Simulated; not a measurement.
## NbIr: pressure against volume, fitted

```xyz
2
Lattice="2.8480 0.0000 0.0000 0.0000 2.8480 0.0000 0.0000 0.0000 3.8630" Properties=species:S:1:pos:R:3 pbc="T T T"
Nb    1.4240    1.4240    1.9315
Ir    0.0000    0.0000    0.0000
```

Atoms are numbered in the order listed.

The geometry is COD entry 2310164, unchecked; take it as a test cell.

No spin–orbit coupling, which matters for the heavy atoms here.

All numbers below come from DFT, LDA, all-electron LAPW, scalar-relativistic.

The runs use a Γ-centred 14×14×11 k mesh, Fermi–Dirac smearing of 0.08 eV, basis error target 0.25 meV/atom, no spin polarisation.

The cell is scaled evenly. Fractional coordinates are held (clamped ions).

```json
{"V (Å³/atom)": "14.727", "P (GPa)": "12.17"}
{"V (Å³/atom)": "15.353", "P (GPa)": "-1.09"}
{"V (Å³/atom)": "15.510", "P (GPa)": "-3.97"}
{"V (Å³/atom)": "15.667", "P (GPa)": "-6.69"}
{"V (Å³/atom)": "15.823", "P (GPa)": "-9.26"}
{"V (Å³/atom)": "15.980", "P (GPa)": "-11.70"}
{"V (Å³/atom)": "16.293", "P (GPa)": "-16.18"}
{"V (Å³/atom)": "16.607", "P (GPa)": "-20.18"}
```

(1) Fit a third-order Birch–Murnaghan curve to the pressures.

(2) Predict the pressure at the withheld volume, 15.040 Å³/atom.

## Answers

(1) P = (3B0/2)(y^(7/2) − y^(5/2))[1 + (3/4)(B0′ − 4)(y − 1)] with y = (V0/V)^(2/3) fits within 0.01 GPa for V0 = 15.296 Å³/atom, B0 = 294.8 GPa and B0′ = 4.46.

(2) There y = 1.0113, so the fit gives 5.17 GPa; the run gave 5.17 GPa.

Timing: 9 timed runs behind this (inputs of 2 atoms) took 50 to 65 s of wall time each (median 52 s), on one thread of AMD EPYC 9R45 (Zen 5). Launch command: `dft run input.yaml --threads 1 --pin off --max-ram 3072MiB --backend cpu --events-out ev --progress --plain --runs-dir out`. The hosts were shared with other jobs. The program was a development build.
